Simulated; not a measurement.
Structure: a 2-atom cell of GaN started from a crystallographic database, at its r2SCAN minimum. Ga has 6 N at 2.11 Å; N has 6 Ga at 2.11 Å.

Space group Fm-3m (No. 225). a = 4.217 Å, b = 4.217 Å, c = 4.217 Å, α = 90.00°, β = 90.00°, γ = 90.00°

| atom | site | symmetry | x | y | z |
| --- | --- | --- | --- | --- | --- |
| Ga | 4b | m-3m | 0.5000 | 0.0000 | 0.0000 |
| N | 4a | m-3m | 0.0000 | 0.0000 | 0.0000 |

4 runs of the program on this cell differ in the functional (and in the settings that go with it). Levels are in eV from each run's valence top; v1 is the last filled band, c1 the first empty one.

Run A, mean stress -6.2 GPa (compression positive):
```tsv
point	v5	v3	v1	c1	c2	c3
Γ	-16.76	-0.53	-0.53	4.70	17.35	17.35
X	-16.52	-7.87	-3.35	2.98	10.14	15.56
U	-16.55	-6.81	-2.35	5.68	11.82	14.58
```

Run B, mean stress +3.2 GPa (compression positive):
```tsv
point	v5	v3	v1	c1	c2	c3
Γ	-15.17	-0.53	-0.53	3.26	15.73	15.73
X	-14.96	-7.50	-3.20	1.58	8.72	13.38
U	-15.00	-6.49	-2.23	4.22	10.11	12.53
```

Run C, mean stress -1.6 GPa (compression positive):
```tsv
point	v5	v3	v1	c1	c2	c3
Γ	-16.39	-0.54	-0.54	4.30	16.86	16.86
X	-16.16	-7.82	-3.32	2.59	9.68	14.81
U	-16.20	-6.77	-2.32	5.28	11.28	13.89
```

Run D, mean stress -3.4 GPa (compression positive):
```tsv
point	v5	v3	v1	c1	c2	c3
Γ	-23.35	-0.54	-0.54	11.53	24.26	24.26
X	-23.13	-9.19	-3.87	9.51	16.35	23.82
U	-23.16	-7.97	-2.72	12.33	18.82	22.42
```

Task: Match the runs to DDH-PBE0, PBE0, r2SCAN0, Hartree-Fock.

Result: A is r2SCAN0, B is DDH-PBE0, C is PBE0, D is Hartree-Fock. In order of the gap: DDH-PBE0 1.58, PBE0 2.59, r2SCAN0 2.98, Hartree-Fock 9.51 eV.

Calculated for a static, non-magnetic cell.

The stress of a hybrid is loosely converged in these runs.

The meshes of the hybrids are coarse, so their gaps aren't converged to the digits shown.

Run times: 8 timed runs behind this (inputs of 2 atoms) took 0.93 to 68 s of wall time each (median 34 s), on 2 threads of Arm Neoverse V1. For example: PBE band structure, 0.93 s; PBE relaxation, 4.7 s; r2SCAN relaxation, 5.3 s; PBE0 single point, 50 s; r2SCAN0 single point, 68 s. Launch command: `dft run input.yaml --threads 2 --pin off --max-ram 2211MiB --backend cpu --events-out ev --progress --plain --runs-dir out`. The times give a sense of scale, and aren't a controlled comparison. The hosts were shared with other jobs. The program was a development build.
